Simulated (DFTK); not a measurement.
Set up this calculation in DFTK 0.8.2, as the native input.

- Task: single point
- Functional: PBE
- Potentials or basis: dojo.nc.sr.pbe.v0_4_1.standard.upf (PBE)
- Cutoff: 1143 eV
- k mesh: 7 × 7 × 7
- Occupations: methfessel-paxton order 2, width 0.1 eV
- Spin: no spin polarisation
- Valence electrons: Pt 18, Sn 14
- SCF tolerance on the density: 1e-06

Sn2Pt:

```
CELL_PARAMETERS angstrom
0.00000 3.21250 3.21250
3.21250 0.00000 3.21250
3.21250 3.21250 0.00000
ATOMIC_POSITIONS crystal
Pt 0.00000 0.00000 0.00000
Sn 0.75000 0.75000 0.75000
Sn 0.25000 0.25000 0.25000
```

One way to write it, as run:

run.jl

```julia
using DFTK
using PseudoPotentialData
using Unitful, UnitfulAtomic
using LinearAlgebra, Printf
include("save.jl")
disable_threading()

# lattice vectors are the columns
lattice = austrip(1u"Å") * [           0.0         3.2125         3.2125;
                   3.2125            0.0         3.2125;
                   3.2125         3.2125            0.0]
symbols   = [:Pt, :Sn, :Sn]
positions = [[0.0, 0.0, 0.0],
             [0.75, 0.75, 0.75],
             [0.25, 0.25, 0.25]]
pseudopotentials = PseudoFamily("dojo.nc.sr.pbe.v0_4_1.standard.upf")
elements = Dict(s => ElementPsp(s, pseudopotentials) for s in unique(symbols))
atoms    = [elements[s] for s in symbols]

build_model(lattice, positions; symmetries=true) =
    model_DFT(lattice, atoms, positions;
              functionals=PBE(),
              temperature=austrip(0.1u"eV"),
              smearing=Smearing.MethfesselPaxton(2),
              symmetries)
Ecut  = 42.0  # hartree
kgrid = [7, 7, 7]
tol   = 1e-6
to_GPa = ustrip(uconvert(u"GPa", 1u"hartree/bohr^3"))

model = build_model(lattice, positions)
basis = PlaneWaveBasis(model; Ecut, kgrid)
display(basis)
scfres = self_consistent_field(basis;
                               tol,
                               nbandsalg=AdaptiveBands(model; n_bands_converge=29))
display(scfres.energies)
@printf "Fermi level: %.6f eV\n" ustrip(auconvert(u"eV", something(scfres.εF, NaN)))
forces = compute_forces_cart(scfres)
println("Forces (eV/Å)")
for (s, f) in zip(symbols, forces)
    @printf "%-3s %12.6f %12.6f %12.6f\n" s ustrip.(auconvert.(u"eV/Å", f))...
end
stress = compute_stresses_cart(scfres)
println("Stress (GPa)")
display(round.(stress * to_GPa; digits=4))
println("Levels at the first k-point (eV): ", round.(ustrip.(auconvert.(u"eV", scfres.eigenvalues[1][1:scfres.n_bands_converge])); digits=4))
save_scf!(scfres; forces, stress)
```

Potentials or basis: dojo.nc.sr.pbe.v0_4_1.standard.upf (PBE).

The run is started by

```bash
$ julia --threads=1 run.jl  # save.jl only writes the numbers to a file and isn't shown; printed stress counts tension as positive; times include loading and compiling
```

Results of the run:

```json
{
 "Pressure": "6.7 GPa",
 "Band gap on the k mesh": "none (metal or under the smearing width)"
}
```

It took 3.3 min on 1 thread of Intel(R) Xeon(R) Platinum 8488C (Sapphire Rapids), on a shared host, peak memory 2.1 GiB.
